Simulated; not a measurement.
Crystal: MnPt.

```xyz
2
Lattice="2.8300 0.0000 0.0000 0.0000 2.8300 0.0000 0.0000 0.0000 3.6600" Properties=species:S:1:pos:R:3 pbc="T T T"
Pt    1.4150    1.4150    1.8300
Mn    0.0000    0.0000    0.0000
```

Base run:

* Program: an electronic-structure code
* Functional: PBE
* Potentials or basis: built-in PAW
* Cutoff: 420 eV (not typed: the program's choice for these potentials)
* k mesh: 8 × 8 × 6
* Occupations: fermi-dirac, width 0.05 eV
* Spin: collinear spin, ferromagnetic start
* Starting moments: [0.0, 4.0] μB
* Fixed moment: 4 μB

Its results: pressure 2.3 GPa; site moments Pt +0.32; Mn +3.61 μB.

After a change of settings the same cell gave: pressure 27.3 GPa; site moments Pt +1.03; Mn +4.39 μB. Which change was it?
A. fixed moment from 4 μB to 5 μB; moments at the start from [0.0, 4.0] to [0.0, 5.0]
B. fixed moment from 4 μB to 6 μB; moments at the start from [0.0, 4.0] to [0.0, 6.0]
C. fixed moment from 4 μB to 8 μB; moments at the start from [0.0, 4.0] to [0.0, 8.0]
D. fixed moment from 4 μB to 2 μB; moments at the start from [0.0, 4.0] to [0.0, 2.0]

B.

Caveats: the total moment is fixed, so each spin has its own Fermi level; the thresholds are loose for stress.

Cost: 7 timed runs behind this (PBE single point; inputs of 2 atoms) took 3 to 5.2 s of wall time each (median 3.3 s), on 2 threads of Arm Neoverse V1. Launch command: `dft run input.yaml --threads 2 --pin off --max-ram 5632MiB --backend cpu --events-out ev --progress --plain --runs-dir out`. The hosts were shared, so the times are rough. The program was a development build.
